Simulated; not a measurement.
Runs of the program on Ga2AsP. It takes space group R3m (No. 160, trigonal). The conventional cell has a = 3.930 Å, b = 3.930 Å, c = 19.252 Å, α = 90.00°, β = 90.00°, γ = 120.00°. As (site symmetry 3m) has 4 Ga at 2.42 to 2.45 Å as nearest neighbours. Ga (site symmetry 3m) has 1 P at 2.36 Å and 3 As at 2.42 Å as nearest neighbours. Ga (site symmetry 3m) is surrounded by 3 P at 2.39 Å and 1 As at 2.45 Å. P (site symmetry 3m) is surrounded by 4 Ga at 2.36 to 2.39 Å. The cell comes from a database or a generator and needn't be the stable form of this composition.

| task | level | cutoff (eV) | smearing | points for each segment of the path | gap on the mesh (eV) | V0 of scaled cells (Å³/atom) | B0 (GPa) |
| --- | --- | --- | --- | --- | --- | --- | --- |
| band structure | r2SCAN | 500 | fermi-dirac 0.05 eV | 14 | 1.46 | - | - |
| Born charges and dielectric tensor | PBE | 420 | fixed | - | (a) | - | - |
| equation of state | PBEsol | 420 | fermi-dirac 0.05 eV | - | - | (b) | (c) |
| equation of state | r2SCAN | 500 | fermi-dirac 0.05 eV | - | - | 21.47 | 80 |
| equation of state | LDA | 420 | fermi-dirac 0.05 eV | - | - | 20.76 | 82 |

Alike in all rows: potentials or basis built-in PAW; no spin polarisation; cell as given; k mesh 8 × 8 × 8.

Q: Estimate the missing entries.

A: (a) 1.00; (b) 21.35; (c) 77.

Caveats: the cell was scaled at fixed shape and fractional positions, which overstates the stiffness of a crystal with free parameters, most of all of layers and chains (some runs); the PAW data sets come from PBE, with cores solved anew for the run's functional, which leaves a small shift of forces and pressure (some runs); the PAW data sets were made with another functional, which shifts forces and pressure a little (some runs).

A k mesh can miss the band edges, and the runs leave out spin-orbit coupling on As, Ga.

Cost: 5 timed runs behind this (inputs of 4 atoms) took 37 s to 3.6 min of wall time each (median 72 s), on one thread of Intel Xeon at 2.3 GHz. Among them: r2SCAN band structure, 37 s; LDA equation of state, 66 s; PBEsol equation of state, 72 s; r2SCAN equation of state, 2.3 min. Launch command of the longest: `dft run input.yaml --threads 1 --pin off --max-ram 3584MiB --backend cpu --events-out ev --progress --plain --runs-dir out`. This isn't a like-for-like benchmark. The hosts were shared, and the program was a development build.
